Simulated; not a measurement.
Cu3N:

```
Cu N
1.0
     3.80700    0.00000    0.00000
     0.00000    3.80700    0.00000
     0.00000    0.00000    3.80700
Cu N
3 1
Direct
  0.00000 0.00000 0.50000
  0.00000 0.50000 0.00000
  0.50000 0.00000 0.00000
  0.00000 0.00000 0.00000
```

Base run:

| Item | Value |
| --- | --- |
| Program | unnamed code |
| Functional | RPBE |
| Potentials or basis | built-in PAW |
| Cutoff | 420 eV (not typed: the program's choice for these potentials) |
| k mesh | 7 × 7 × 7 |
| Occupations | fermi-dirac, width 0.05 eV |
| Spin | no spin polarisation |

Its results: pressure 5.7 GPa.

Task: The run is repeated on the same cell with these changes: functional from RPBE to PBEsol. What comes out?

Result: Pressure -4.2 GPa.

PBEsol binds more tightly than RPBE, so the same cell stands under less pressure.

Caveats: the PAW data sets come from PBE, with cores solved anew for the run's functional, which leaves a small shift of forces and pressure.

Wall time of the runs with 4 atoms in the input: PBEsol band structure, 7.7 s; RPBE band structure, 9.1 s. They ran on 2 threads of Intel Xeon at 2.5 GHz (Skylake/Cascade Lake). This isn't a like-for-like benchmark. The hosts were shared with other jobs. The program was a development build.
